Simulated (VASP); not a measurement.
## HgS: band structure with rSCAN

HgS:

```xyz
2
Lattice="0.0000 2.9259 2.9259 2.9259 0.0000 2.9259 2.9259 2.9259 0.0000" Properties=species:S:1:pos:R:3 pbc="T T T"
Hg    0.0000    0.0000    0.0000
S     4.3888    4.3888    4.3888
```

Measurements of this composition are mostly on another form, of space group No. 152.

```json
{
  "Program": "VASP 6.6.1",
  "Task": "band structure",
  "Functional": "rSCAN",
  "Potentials or basis": "VASP PAW PBE potentials, release 64 (Hg, S)",
  "Cutoff": "520 eV",
  "k mesh": "8 × 8 × 8",
  "Occupations": "fermi-dirac, width 0.05 eV",
  "Spin": "no spin polarisation",
  "Further INCAR settings": "ALGO = Normal; EDIFF = 1e-07; NBANDS = 16"
}
```

| Item | Value |
| --- | --- |
| Pressure | 2.8 GPa |
| Band gap along the path | none (metal or under the smearing width) |

Levels at the corners of the path, in eV from the Fermi level:
| point | band 5 | band 6 | band 7 | band 8 | band 9 | band 10 | band 11 | band 12 | band 13 | band 14 |
| --- | --- | --- | --- | --- | --- | --- | --- | --- | --- | --- |
| Γ | -6.48 | -6.48 | -0.21 | -0.06 | -0.06 | -0.06 | 6.42 | 6.42 | 6.42 | 10.25 |
| X | -6.32 | -6.04 | -5.02 | -2.47 | -2.47 | 3.45 | 3.63 | 8.89 | 10.87 | 10.87 |
| X | -6.32 | -6.04 | -5.02 | -2.47 | -2.47 | 3.45 | 3.63 | 8.89 | 10.87 | 10.87 |
| W | -6.55 | -5.69 | -5.31 | -2.96 | -2.47 | 4.14 | 5.54 | 7.22 | 8.15 | 11.27 |
| W | -6.55 | -5.69 | -5.31 | -2.96 | -2.47 | 4.14 | 5.54 | 7.22 | 8.15 | 11.27 |
| K | -6.41 | -5.82 | -5.27 | -3.03 | -2.00 | 3.60 | 4.98 | 8.45 | 9.06 | 9.70 |
| K | -6.41 | -5.82 | -5.27 | -3.03 | -2.00 | 3.60 | 4.98 | 8.45 | 9.06 | 9.70 |
| Γ | -6.48 | -6.48 | -0.21 | -0.06 | -0.06 | -0.06 | 6.42 | 6.42 | 6.42 | 10.25 |
| Γ | -6.48 | -6.48 | -0.21 | -0.06 | -0.06 | -0.06 | 6.42 | 6.42 | 6.42 | 10.25 |
| L | -6.41 | -6.07 | -5.70 | -1.06 | -1.06 | 1.85 | 7.14 | 7.14 | 7.26 | 10.51 |
| L | -6.41 | -6.07 | -5.70 | -1.06 | -1.06 | 1.85 | 7.14 | 7.14 | 7.26 | 10.51 |
| U | -6.41 | -5.82 | -5.27 | -3.03 | -2.00 | 3.60 | 4.98 | 8.45 | 9.06 | 9.70 |
| U | -6.41 | -5.82 | -5.27 | -3.03 | -2.00 | 3.60 | 4.98 | 8.45 | 9.06 | 9.70 |
| W | -6.55 | -5.69 | -5.31 | -2.96 | -2.47 | 4.14 | 5.54 | 7.22 | 8.15 | 11.27 |
| W | -6.55 | -5.69 | -5.31 | -2.96 | -2.47 | 4.14 | 5.54 | 7.22 | 8.15 | 11.27 |
| L | -6.41 | -6.07 | -5.70 | -1.06 | -1.06 | 1.85 | 7.14 | 7.14 | 7.26 | 10.51 |
| L | -6.41 | -6.07 | -5.70 | -1.06 | -1.06 | 1.85 | 7.14 | 7.14 | 7.26 | 10.51 |
| K | -6.41 | -5.82 | -5.27 | -3.03 | -2.00 | 3.60 | 4.98 | 8.45 | 9.06 | 9.70 |
| U | -6.41 | -5.82 | -5.27 | -3.03 | -2.00 | 3.60 | 4.98 | 8.45 | 9.06 | 9.70 |
| X | -6.32 | -6.04 | -5.02 | -2.47 | -2.47 | 3.45 | 3.63 | 8.89 | 10.87 | 10.87 |

Run time: 2.6 min on 1 thread of AMD EPYC 9R45 96-Core Processor (Zen 5) (shared host), peak memory 0.17 GiB.

Caveat: the PAW data sets were made with another functional, which shifts forces and pressure a little; spin-orbit coupling is left out, which moves the levels of the heavy elements.
